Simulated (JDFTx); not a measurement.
# InP (P6_3mc) in JDFTx: reference runs

How does InP come out in PBEsol? The cell is run as given.

All numbers are computed with JDFTx 1.7.0 (patched build); they aren't measurements. Logs are shortened: lines on timing, memory, paths and dates and some standing lists are left out, and cuts for length are marked. The log counts tension as positive stress, the text compression.

## (1) The structure

It takes space group P6_3mc (No. 186, hexagonal). Conventional cell: a = 4.168 Å, b = 4.168 Å, c = 6.840 Å, α = 90.00°, β = 90.00°, γ = 120.00°. In (site symmetry 3m) is surrounded by 4 P at 2.55 to 2.56 Å. P (site symmetry 3m) is surrounded by 4 In at 2.55 to 2.56 Å.

Measurements of this composition are mostly on another form, of space group No. 216.

## (2) Single point, PBEsol

File InP.in:

```
lattice \
    7.8765875919    -3.9382937958     0.0000000000 \
    0.0000000000     6.8213249496     0.0000000000 \
    0.0000000000     0.0000000000    12.9257079275
coords-type Lattice
ion In     0.3333333333     0.6666666667     0.0001962500 1
ion In     0.6666666667     0.3333333333     0.5001962500 1
ion P      0.3333333333     0.6666666667     0.3748047500 1
ion P      0.6666666667     0.3333333333     0.8748047500 1

ion-species pseudo/In.upf
ion-species pseudo/P.upf
elec-cutoff 35 280
elec-ex-corr gga-PBEsol
kpoint-folding 7 7 4
elec-smearing Fermi 0.0018374661
elec-n-bands 25
electronic-SCF nIterations 100 energyDiffThreshold 1e-09
electronic-minimize nIterations 30 energyDiffThreshold 1e-7
converge-empty-states yes
forces-output-coords Cartesian

dump-name run.$VAR
dump End Ecomponents EigStats BandEigs Kpoints Forces Stress ElecDensity Dtot KEdensity
```

Potentials or basis: PseudoDojo-SR-PBEsol-0.4.1-standard with smoothed tails.

The run is started by

```
> jdftx -c 1 -i InP.in -o InP.out
```

Output:

```text
*************** JDFTx 1.7.0 (patched build) ***************

Input parsed successfully to the following command list (including defaults):
[... the input with its defaults ...]

---------- Setting up symmetries ----------

Found 24 point-group symmetries of the bravais lattice
Found 12 space-group symmetries with basis
Applied RMS atom displacement 4.54755e-10 bohrs to make symmetries exact.

---------- Initializing the Grid ----------
R =
[      7.87659     -3.93829            0  ]
[            0      6.82132            0  ]
[            0            0      12.9257  ]
unit cell volume = 694.482
G =
[   0.797704   0.460555         -0  ]
[          0   0.921109          0  ]
[          0         -0     0.4861  ]
Minimum fftbox size, Smin = [  60  60  100  ]
Chosen fftbox size, S = [  60  60  100  ]

---------- Initializing tighter grid for wavefunction operations ----------
R =
[      7.87659     -3.93829            0  ]
[            0      6.82132            0  ]
[            0            0      12.9257  ]
unit cell volume = 694.482
G =
[   0.797704   0.460555         -0  ]
[          0   0.921109          0  ]
[          0         -0     0.4861  ]
Minimum fftbox size, Smin = [  44  44  72  ]
Chosen fftbox size, S = [  48  48  72  ]

---------- Exchange Correlation functional ----------
Initalized PBEsol GGA exchange.
Initalized PBEsol GGA correlation.

---------- Setting up pseudopotentials ----------
Width of ionic core gaussian charges (only for fluid interactions / plotting) set to 0

Reading pseudopotential file 'pseudo/In.upf':
  'In' pseudopotential, 'PBESOL' functional
  Generated using ONCVPSP code by D. R. Hamann
  13 valence electrons, 3 orbitals, 6 projectors, 1001 radial grid points, with lMax = 2
    4D    l: 2   occupation: 10.0   eigenvalue: -0.683211
    5S    l: 0   occupation:  2.0   eigenvalue: -0.303394
    5P    l: 1   occupation:  1.0   eigenvalue: -0.092565
  Core radius for overlap checks: 2.17 bohrs.

Reading pseudopotential file 'pseudo/P.upf':
  'P' pseudopotential, 'PBESOL' functional
  Generated using ONCVPSP code by D. R. Hamann
  5 valence electrons, 2 orbitals, 6 projectors, 1001 radial grid points, with lMax = 2
    3S    l: 0   occupation:  2.0   eigenvalue: -0.511448
    3P    l: 1   occupation:  3.0   eigenvalue: -0.201377
  Core radius for overlap checks: 1.66 bohrs.

Initialized 2 species with 4 total atoms.

Folded 1 k-points by 7x7x4 to 196 k-points.

---------- Setting up k-points, bands, fillings ----------
Adding inversion symmetry to k-mesh for non-inversion-symmetric unit cell.
Reduced to 24 k-points under symmetry.
Computing the number of bands and number of electrons
Calculating initial fillings.
nElectrons:  36.000000   nBands: 25   nStates: 24

----- Setting up reduced wavefunction bases (one per k-point) -----
average nbasis = 6869.566 , ideal nbasis = 6868.426

---------- Setting up ewald sum ----------
Optimum gaussian width for ewald sums = 2.804059 bohr.
Real space sum over 1089 unit cells with max indices [  5  5  4  ]
Reciprocal space sum over 2873 terms with max indices [  6  6  8  ]

---------- Allocating electronic variables ----------
Initializing wave functions:  linear combination of atomic orbitals
In pseudo-atom occupations:   s ( 2 )  p ( 1 )  d ( 10 )
P pseudo-atom occupations:   s ( 2 )  p ( 3 )
	FillingsUpdate:  mu: +0.287266851  nElectrons: 36.000000
LCAOMinimize: Iter:   0  F: -126.4631506009525879  |grad|_K:  2.546e-03  alpha:  1.000e+00
	FillingsUpdate:  mu: +0.267542373  nElectrons: 36.000000
LCAOMinimize: Iter:   1  F: -126.4912365251129245  |grad|_K:  6.615e-05  alpha:  4.743e-01  linmin: -2.992e-01  cgtest:  8.473e-01
LCAOMinimize: Encountered beta<0, resetting CG.
[... 5 lines of inner loops ...]
LCAOMinimize: Iter:   4  F: -126.4912593079950653  |grad|_K:  6.149e-08  alpha:  9.146e-01  linmin: -1.256e-04  cgtest: -1.219e-03
	FillingsUpdate:  mu: +0.267244846  nElectrons: 36.000000
LCAOMinimize: Iter:   5  F: -126.4912593080215544  |grad|_K:  1.003e-08  alpha:  7.822e-01  linmin:  1.183e-03  cgtest: -2.854e-03
LCAOMinimize: Converged (|Delta F|<1.000000e-06 for 2 iters).

-------- Electronic minimization -----------
Will mix electronic density at each iteration.
	FillingsUpdate:  mu: +0.267244846  nElectrons: 36.000000
	FillingsUpdate:  mu: +0.257974302  nElectrons: 36.000000
SCF: Cycle:  0   F: -126.564901632540312   dF: -7.364e-02   |Residual|: 6.016e-02   |deigs|: 3.285e-02
	FillingsUpdate:  mu: +0.258218152  nElectrons: 36.000000
SCF: Cycle:  1   F: -126.566874235356096   dF: -1.973e-03   |Residual|: 3.537e-02   |deigs|: 3.137e-03
	FillingsUpdate:  mu: +0.260185964  nElectrons: 36.000000
SCF: Cycle:  2   F: -126.567181407673445   dF: -3.072e-04   |Residual|: 5.631e-03   |deigs|: 2.714e-03
	FillingsUpdate:  mu: +0.260528067  nElectrons: 36.000000
SCF: Cycle:  3   F: -126.567215502186571   dF: -3.409e-05   |Residual|: 2.620e-03   |deigs|: 4.316e-04
	FillingsUpdate:  mu: +0.261064185  nElectrons: 36.000000
SCF: Cycle:  4   F: -126.567224831196484   dF: -9.329e-06   |Residual|: 1.023e-03   |deigs|: 6.316e-04
	FillingsUpdate:  mu: +0.261048555  nElectrons: 36.000000
SCF: Cycle:  5   F: -126.567227566410907   dF: -2.735e-06   |Residual|: 3.954e-04   |deigs|: 9.443e-05
	FillingsUpdate:  mu: +0.261135376  nElectrons: 36.000000
SCF: Cycle:  6   F: -126.567229429490169   dF: -1.863e-06   |Residual|: 9.315e-05   |deigs|: 1.341e-04
	FillingsUpdate:  mu: +0.261136554  nElectrons: 36.000000
SCF: Cycle:  7   F: -126.567230258155121   dF: -8.287e-07   |Residual|: 4.736e-05   |deigs|: 5.314e-05
	FillingsUpdate:  mu: +0.261137278  nElectrons: 36.000000
SCF: Cycle:  8   F: -126.567230802368400   dF: -5.442e-07   |Residual|: 1.413e-05   |deigs|: 3.669e-05
	FillingsUpdate:  mu: +0.261136885  nElectrons: 36.000000
SCF: Cycle:  9   F: -126.567231103808822   dF: -3.014e-07   |Residual|: 1.054e-05   |deigs|: 3.899e-05
	FillingsUpdate:  mu: +0.261136831  nElectrons: 36.000000
SCF: Cycle: 10   F: -126.567231283926887   dF: -1.801e-07   |Residual|: 6.619e-06   |deigs|: 5.421e-05
	FillingsUpdate:  mu: +0.261136903  nElectrons: 36.000000
SCF: Cycle: 11   F: -126.567231381952354   dF: -9.803e-08   |Residual|: 6.280e-06   |deigs|: 3.601e-05
	FillingsUpdate:  mu: +0.261136943  nElectrons: 36.000000
SCF: Cycle: 12   F: -126.567231440097544   dF: -5.815e-08   |Residual|: 3.776e-06   |deigs|: 4.574e-05
	FillingsUpdate:  mu: +0.261136966  nElectrons: 36.000000
SCF: Cycle: 13   F: -126.567231469884902   dF: -2.979e-08   |Residual|: 1.780e-06   |deigs|: 2.434e-05
	FillingsUpdate:  mu: +0.261136943  nElectrons: 36.000000
SCF: Cycle: 14   F: -126.567231490781893   dF: -2.090e-08   |Residual|: 2.843e-06   |deigs|: 2.349e-05
	FillingsUpdate:  mu: +0.261136931  nElectrons: 36.000000
SCF: Cycle: 15   F: -126.567231499616952   dF: -8.835e-09   |Residual|: 3.613e-06   |deigs|: 1.785e-05
	FillingsUpdate:  mu: +0.261136851  nElectrons: 36.000000
SCF: Cycle: 16   F: -126.567231505821823   dF: -6.205e-09   |Residual|: 5.155e-06   |deigs|: 4.132e-05
	FillingsUpdate:  mu: +0.261136859  nElectrons: 36.000000
SCF: Cycle: 17   F: -126.567231508863770   dF: -3.042e-09   |Residual|: 5.540e-06   |deigs|: 3.074e-05
	FillingsUpdate:  mu: +0.261136902  nElectrons: 36.000000
SCF: Cycle: 18   F: -126.567231510447058   dF: -1.583e-09   |Residual|: 5.318e-06   |deigs|: 1.259e-05
	FillingsUpdate:  mu: +0.261136945  nElectrons: 36.000000
SCF: Cycle: 19   F: -126.567231511492849   dF: -1.046e-09   |Residual|: 5.066e-06   |deigs|: 1.175e-05
	FillingsUpdate:  mu: +0.261137072  nElectrons: 36.000000
SCF: Cycle: 20   F: -126.567231511930757   dF: -4.379e-10   |Residual|: 3.632e-06   |deigs|: 9.062e-06
	FillingsUpdate:  mu: +0.261137085  nElectrons: 36.000000
SCF: Cycle: 21   F: -126.567231512240255   dF: -3.095e-10   |Residual|: 3.409e-06   |deigs|: 8.869e-06
SCF: Converged (|Delta E|<1.000000e-09 for 2 iters).

Setting wave functions to eigenvectors of Hamiltonian
Converging empty states (this may take a while):
EmptyStates: None of the convergence criteria satisfied.
|deigs|: 3.669e-04

# Stress tensor in Cartesian coordinates [Eh/a0^3]:
[   2.6713e-05            0            0  ]
[            0   2.6713e-05            0  ]
[            0            0  2.72495e-05  ]

# Ionic positions in lattice coordinates:
ion In   0.333333333333333   0.666666666666667   0.000196250000000 1
ion In   0.666666666666667   0.333333333333333   0.500196250000000 1
ion P   0.333333333333333   0.666666666666667   0.374804750000000 1
ion P   0.666666666666667   0.333333333333333   0.874804750000000 1

# Forces in Cartesian coordinates:
force In  -0.000000000000000  -0.000000000000000  -0.000046580756704 1
force In  -0.000000000000000  -0.000000000000000  -0.000046580756705 1
force P   0.000000000000000  -0.000000000000000   0.000047012056990 1
force P   0.000000000000000  -0.000000000000000   0.000047012056990 1

# Energy components:
   Eewald =      -88.9734516020774464
       EH =       37.1696004513989990
     Eloc =     -112.1434498054822342
      Enl =      -27.3931875202462507
      Exc =      -43.7342126907596480
 Exc_core =       19.8995750998993373
       KE =       88.6078960646869263
-------------------------------------
     Etot =     -126.5672300025803025
       TS =        0.0000015096599568
-------------------------------------
        F =     -126.5672315122402551

IonicMinimize: Iter:   0  F: -126.567231512240255  |grad|_K:  2.702e-05
IonicMinimize: Converged (|grad|_K<1.000000e-04).

#--- Lowdin population analysis ---
# oxidation-state In +0.294 +0.294
# oxidation-state P -0.259 -0.259

Dumping 'run.eigStats' ...
	eMin: -0.278039 at state 9 ( [ +0.000000 +0.428571 +0.000000 ] spin 0 )
	HOMO: +0.250162 at state 0 ( [ +0.000000 +0.000000 +0.000000 ] spin 0 )
	mu  : +0.261137
	LUMO: +0.270549 at state 0 ( [ +0.000000 +0.000000 +0.000000 ] spin 0 )
	eMax: +0.532821 at state 10 ( [ +0.000000 +0.428571 +0.250000 ] spin 0 )
	HOMO-LUMO gap: +0.020387
	Optical gap  : +0.020387 at state 0 ( [ +0.000000 +0.000000 +0.000000 ] spin 0 )
WARNING: the last solve of the electrons (or of bands or displaced states from it) ended unconverged.
Done!
```

Wall time 2.7 min (1 thread of Intel Xeon 6975P-C (Granite Rapids), shared host); peak memory 0.32 GiB.

What came out:

```yaml
Free_energy: -3444.0698 eV
Pressure: -0.8 GPa
Band_gap_on_the_k_mesh: 0.55 eV, direct
Loewdin_charges: In +0.29; P -0.26 e
```

Forces on the atoms (eV/Å):
```
In   0.000  0.000 -0.002
In   0.000  0.000 -0.002
P    0.000  0.000  0.002
P    0.000  0.000  0.002
```

Caveat: the empty levels aren't tightly converged; spin-orbit coupling is left out, which moves the levels of the heavy elements.
